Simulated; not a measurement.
Input of a run:

Contents of input.yaml:

```yaml
crystal:
  lattice:
    - [3.90928706, 0.0, 0.0]
    - [0.0, 3.90928706, 0.0]
    - [0.0, 0.0, 5.52211514]
  atoms:
    - { symbol: Se, position: [0.0, 0.0, 0.5] }
    - { symbol: Zn, position: [0.0, 0.5, 0.23693637] }
    - { symbol: Zn, position: [0.5, 0.0, 0.76306363] }
    - { symbol: S, position: [0.5, 0.5, 0.0] }
hamiltonian:
  xc: pbesol
  pseudopotentials: { kind: paw }
kpoints:
  mp_grid: { grid: [7, 7, 5] }
scf:
  occupations: { method: fermi_dirac, width: 0.05 }
output:
  forces: true
  stress: true
  eigenvalues: true
  write_density: true
  write_potential: true
  elf: true
  volumetric_format: npy
relax:
  f_tol: 0.01
  max_steps: 40
  cell: { stress_tol: 0.05 }
```

Potentials or basis: built-in PAW.

Run with:

```bash
$ dft run input.yaml --threads 2 --pin off --max-ram 5632MiB --backend cpu --events-out ev --progress --plain --runs-dir out
```

(1) Predict the band gap on the k mesh.

(2) Estimate the relaxed volume.

## Answers

(1) 1.55 eV, direct.

(2) 20.73 Å³/atom.

Caveat: odd divisions of the mesh miss points on the zone boundary, where band edges often lie, so the gap on the mesh can be too wide; the plane-wave basis is chosen anew once the cell has moved, so the energies of steps on either side of that aren't comparable; the PAW data sets come from PBE, with cores solved anew for the run's functional, which leaves a small shift of forces and pressure.

The PBEsol cell relaxation behind this (4 atoms in its input) took 5.5 s of wall time on 2 threads of AMD EPYC 9R45 (Zen 5), with a peak memory of 0.46 GiB. The host was shared, and the program was a development build.
